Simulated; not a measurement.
**Co: the effect of functional**

The system is Co.

```
Co
1.0
     2.45541    0.00000    0.00000
    -1.22770    2.12645    0.00000
     0.00000    0.00000    3.99416
Co
2
Direct
  0.66667 0.33333 0.75000
  0.33333 0.66667 0.25000
```

The cell isn't the ideal one: volume scaled by 0.98.

Alike in all runs:

| Item | Value |
| --- | --- |
| Program | unnamed code |
| Task | single point |
| Potentials or basis | all-electron LAPW, scalar-relativistic |
| Cutoff | 320 eV (chosen from the basis error) |
| Basis error allowed | 0.001 eV/atom |
| k mesh | 12 × 12 × 7 |
| Occupations | fermi-dirac, width 0.05 eV |
| Spin | collinear spin, ferromagnetic start |
| Starting moments | [2.0, 2.0] μB |

Problem. One run gave: pressure -10.7 GPa; moment 3.04 μB. Which functional did it use?
A. LDA
B. r2SCAN
C. PBEsol

Solution. A.

```csv
functional,pressure (GPa),moment (μB)
LDA,-10.7,3.04
PBEsol,-1.4,3.15
r2SCAN,5.1,3.53
```

Wall-clock times with 2 atoms in the input: LDA single point, 28 s; PBEsol single point, 28 s; r2SCAN single point, 53 s. They ran on 2 threads of AMD EPYC 7R43 (Zen 3). The times give a sense of scale, and aren't a controlled comparison. The hosts were shared, and the program was a development build.
